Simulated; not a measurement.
The cell is the one relaxed in the Materials Project (mp-570687), not relaxed further here; entries there can be hypothetical.

An input for AgCl: DFT, r2SCAN, all-electron LAPW, scalar-relativistic.

Command: `dft run input.yaml --threads 1 --pin off --max-ram 4096MiB --backend cpu --events-out ev --progress --plain --runs-dir out` The run took 100 s on 1 thread of Arm Neoverse V2 (shared host).

```yaml
crystal:
  lattice:
    - [3.926879, 0.0, 0.0]
    - [0.0, 4.003047, 0.0]
    - [-0.549155, 0.0, 5.572425]
  atoms:
    - { symbol: Ag, position: [0.184019, 0.25, 0.218081] }
    - { symbol: Ag, position: [0.815981, 0.75, 0.781919] }
    - { symbol: Cl, position: [0.707658, 0.75, 0.262564] }
    - { symbol: Cl, position: [0.292342, 0.25, 0.737436] }
kpoints:
  mp_grid: { grid: [8, 8, 6] }
  band_path:
    path:
      - [0.0, 0.0, 0.0]
      - [0.0, 0.5, 0.0]
      - [0.0, 0.5, 0.5]
      - [0.0, 0.0, 0.5]
      - [0.0, 0.0, 0.0]
      - [-0.5, 0.0, 0.5]
      - [-0.5, 0.5, 0.5]
      - [0.0, 0.5, 0.0]
      - [-0.5, 0.5, 0.0]
    npoints: 14
scf:
  occupations: { method: fermi_dirac, width: 0.03 }
hamiltonian:
  xc: r2scan
  pseudopotentials: { kind: all_electron, lapw: { basis_error: 0.0005 } }
output:
  forces: true
  stress: true
  eigenvalues: true
  populations: true
  dos: { projected: true, de: 0.2, e_range: [-14, 8] }
```

Set-up and iterations as logged by the program (the results part is left out, to be predicted):

```
Ag: projections on atomic orbitals take those of the free atom 1s2 2s2 2p6 3s2 3p6 3d10 4s2 4p6 4d10 5s1, of charge +0.00 (hamiltonian.pseudopotentials.projection_atoms)
Cl: projections on atomic orbitals take those of the free atom 1s2 2s2 2p6 3s2 3p5, of charge +0.00 (hamiltonian.pseudopotentials.projection_atoms)
LAPW: plane waves up to 7.745 Å⁻¹, error target 5.0e-4 eV per atom; small_component_spin mean_spin; Cl in spheres of 1.242 Å, 15 of its electrons in bands, Dirac shells []; Ag in spheres of 1.523 Å, 19 of its electrons in bands, Dirac shells []
Engine: dft
Pseudopotentials: kind: all_electron
Pseudopotential: Ag, LAPW, valence charge 19, Koelling and Harmon's equation, gaussian nucleus
Pseudopotential: Cl, LAPW, valence charge 15, Koelling and Harmon's equation, gaussian nucleus
Functional definition: r2SCAN
  parameter k0 = 0.174
  parameter k1 = 0.065
  parameter a1 = 4.9479
  exchange = r2scan_x(k0 = k0, k1 = k1, a1 = a1)
  correlation = r2scan_c
Crystal: 4 atoms, lattice volume = 87.596 Å³
Basis set: ecut = 228.5486057147548 eV, 675 PW (Γ), exchange–correlation at level 3
Bands: 41, of which v1, the nominal top of the filled ones, is band 34 counted from 1 (33 counted from 0)
Symmetry: 4 space group operations
Space group: P21/m (ITA 11), of the structure as read, at distance tolerance 4.4e-5 Å
k-points: 130 of 384
Non-local potential: Ag, projectors of the file, none
Non-local potential: Cl, projectors of the file, none
Initial density: superposition of atomic densities (chi_scale 0.1, normalization cell, long waves kept (reshape's long-wave potential 0.06 eV rms))
Initial wavefunctions: plane waves of lowest kinetic energy (no species holds an atomic orbital)
Functional: x = r2scan, c = r2scan; τ floored in thin density (d = 2e-4 eV/Å³)
iter 1 solved again at ethr=1.34e-3 eV; its pass at ethr=1.00e-1 eV (dr2=9.13e-1 eV) is discarded
SCF iter   1: F=—  HF=-314481.275025 eV  |F-HF|=—  |Δ(HF+E_count)|=         —  Δρ=2.22e-2  dr2=9.14e-1  dr2_τ=1.80e-1  ethr=1.34e-3  ⟨swp⟩=2.0  Hψ=35119  notcnv=0
SCF iter   2: F=—  HF=-314480.990172 eV  |F-HF|=—  |Δ(HF+E_count)|=   2.85e-1  Δρ=1.09e-2  dr2=2.32e-1  dr2_τ=6.95e-2  ethr=1.34e-3  ⟨swp⟩=2.7  Hψ=16687  notcnv=0
SCF iter   3: F=—  HF=-314481.001292 eV  |F-HF|=—  |Δ(HF+E_count)|=   1.11e-2  Δρ=6.45e-3  dr2=8.34e-2  dr2_τ=3.37e-2  ethr=3.41e-4  ⟨swp⟩=2.0  Hψ=16510  notcnv=0
iter 4 solved again at ethr=8.82e-6 eV; its pass at ethr=1.23e-4 eV (dr2=6.00e-3 eV) is discarded
SCF iter   4: F=—  HF=-314481.004427 eV  |F-HF|=—  |Δ(HF+E_count)|=         —  Δρ=1.87e-3  dr2=5.99e-3  dr2_τ=6.15e-2  ethr=8.82e-6  ⟨swp⟩=2.0  Hψ=27432  notcnv=0
the basis was enlarged: its passes take 1.2 MiB over the memory plan, 1 of 1 planned eigensolver slots
SCF iter   5: F=—  HF=-314481.002999 eV  |F-HF|=—  |Δ(HF+E_count)|=   1.43e-3  Δρ=5.87e-4  dr2=2.42e-4  dr2_τ=2.14e-4  ethr=8.81e-6  ⟨swp⟩=2.0  Hψ=16510  notcnv=0
SCF iter   6: F=—  HF=-314481.003333 eV  |F-HF|=—  |Δ(HF+E_count)|=   3.34e-4  Δρ=1.61e-4  dr2=3.54e-5  dr2_τ=9.85e-6  ethr=3.55e-7  ⟨swp⟩=3.0  Hψ=16131  notcnv=0
SCF iter   7: F=—  HF=-314481.003325 eV  |F-HF|=—  |Δ(HF+E_count)|=   7.83e-6  Δρ=3.75e-5  dr2=2.18e-6  dr2_τ=1.06e-6  ethr=5.21e-8  ⟨swp⟩=2.1  Hψ=15607  notcnv=0
SCF iter   8: F=—  HF=-314481.003326 eV  |F-HF|=—  |Δ(HF+E_count)|=   5.18e-7  Δρ=9.66e-6  dr2=1.16e-7  dr2_τ=8.34e-8  ethr=3.20e-9  ⟨swp⟩=2.0  Hψ=15600  notcnv=0
SCF iter   9: F=-314481.003325 eV  HF=-314481.003325 eV  |F-HF|=1.92e-8  |Δ(HF+E_count)|=   2.26e-8  Δρ=3.27e-6  dr2=1.18e-8  dr2_τ=2.64e-8  ethr=1.70e-10  ⟨swp⟩=2.0  Hψ=15600  notcnv=0
```

(1) What pressure will this run report?

(2) How large will the largest force be?

(3) Is there a band gap?

Results:

(1) -1.87 GPa (positive in compression).

(2) 0.083 eV/Å.

(3) 1.40 eV, indirect from A (-0.5, 0, 0.5) to Γ.
